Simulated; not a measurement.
**MgCdTe2 under changes of volume**

One of the cells (34.557 Å³/atom); the others are scaled copies at fixed shape and fractional positions:

```xyz
4
Lattice="2.3056 1.3311 7.5066 -2.3056 1.3311 7.5066 0.0000 -2.6623 7.5066" Properties=species:S:1:pos:R:3 pbc="T T T"
Te    0.0000    0.0000   14.0457
Te    0.0000    0.0000    2.8512
Cd    0.0000    0.0000    0.0114
Mg    0.0000    0.0000   11.2415
```

The cell comes from a database or a generator and needn't be the stable form of this composition.

```yaml
Program: an electronic-structure code
Functional: PBE
Potentials_or_basis: built-in PAW
Cutoff: "420 eV (not typed: the program's choice for these potentials)"
k_mesh: 7 × 7 × 7
Occupations: fermi-dirac, width 0.05 eV
Spin: no spin polarisation
```

```tsv
volume (Å³/atom)	energy over the lowest point (meV/atom)	pressure (GPa)	gap on the mesh (eV)	largest force (eV/Å)
32.484	29.23	3.5	1.51	0.093
33.175	16.18	2.5	1.44	0.073
33.866	?	?	?	?
34.557	1.96	0.8	1.31	0.039
35.248	0.00	0.1	1.25	0.026
35.940	1.01	-0.6	1.18	0.014
36.631	4.69	-1.1	1.12	0.012
```

Q: What does the run at 33.866 Å³/atom give?

A: Energy over the lowest point 7.23 meV/atom; pressure 1.6 GPa; gap on the mesh 1.38 eV; largest force 0.055 eV/Å.

Worked out: A Birch-Murnaghan fit of order 3 (a polynomial in V^(-2/3)) to the other rows has its minimum at 35.35 Å³/atom with B0 = V·E''(V) = 35 GPa and B' = 4.5 at fixed shape and positions, which overstates the stiffness. It gives 7.23 meV/atom at 33.866 Å³/atom, against the run's 7.23, and -dE/dV = 1.6 GPa, against 1.6. A straight line through the other rows of the gap, of slope -3.24 eV per unit of ln V (its deformation potential), gives 1.37 eV, against the run's 1.38.

Energies are extrapolated to zero smearing.

Caveats: odd divisions of the mesh miss points on the zone boundary, where band edges often lie, so the gap on the mesh can be too wide; spin-orbit coupling is left out, which moves the levels of the heavy elements.

A mesh can miss the band edges.

Run times: 7 timed runs behind this (PBE single point; inputs of 4 atoms) took 7.2 to 11 s of wall time each (median 7.6 s), on 2 threads of AMD EPYC 7B13 (Zen 3). Launch command: `dft run input.yaml --threads 2 --pin off --max-ram 5120MiB --backend cpu --events-out ev --progress --plain --runs-dir out`. The hosts were shared, and the program was a development build.
